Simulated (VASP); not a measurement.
Here is a VASP 6.6.1 calculation.

The input INCAR:

```
SYSTEM = CuCl
PREC = Accurate
ENCUT = 520
EDIFF = 1E-6
ISMEAR = 0
SIGMA = 0.1
LREAL = .False.
LASPH = .True.
NELM = 150
ALGO = Fast
ISIF = 2
LWAVE = .False.
LCHARG = .True.
ISPIN = 2
MAGMOM = 1 0
LORBIT = 11
LMAXMIX = 4
GGA = PS
LELF = .True.
LVHAR = .True.
NBANDS = 20
```

File KPOINTS:

```
Automatic mesh
0
Gamma
  6 6 6
  0 0 0
```

File POSCAR:

```
CuCl
1.0
    1.9052976451      1.1000241083      3.0543332198
   -1.9052976451      1.1000241083      3.0543332198
    0.0000000000     -2.2000482165      3.0543332198
Cu Cl
1 1
Direct
    0.0113060300      0.0113060300      0.0113060300
    0.7556926400      0.7556926400      0.7556926400
```

Potentials or basis: VASP PAW PBE potentials, release 64 (Cu, Cl).

The run is started by

```bash
$ cat potpaw_PBE.64/Cu/POTCAR potpaw_PBE.64/Cl/POTCAR > POTCAR
$ mpirun -np 1 vasp_std > vasp.out
```

Question: Estimate the net moment.

Answer: 0.00 μB per cell.

Question: Estimate the band gap on the k mesh.

Answer: 0.47 eV, direct.

Question: What does it give for the largest force?

Answer: 0.022 eV/Å.

Question: What does it give for the pressure?

Answer: -2.0 GPa.

Stress tensor (GPa, compression positive):
```
-2.09  0.00  0.00
 0.00 -2.09  0.00
 0.00  0.00 -1.70
```

Caveat: the PAW data sets were made with another functional, which shifts forces and pressure a little. PBEsol gaps usually lie below the measured ones, often by a third to a half.

Cost: the PBEsol single point behind this (2 atoms in its input) took 36 s (wall time) on one MPI rank of Intel Xeon Platinum 8488C (Sapphire Rapids). The host was shared with other jobs.
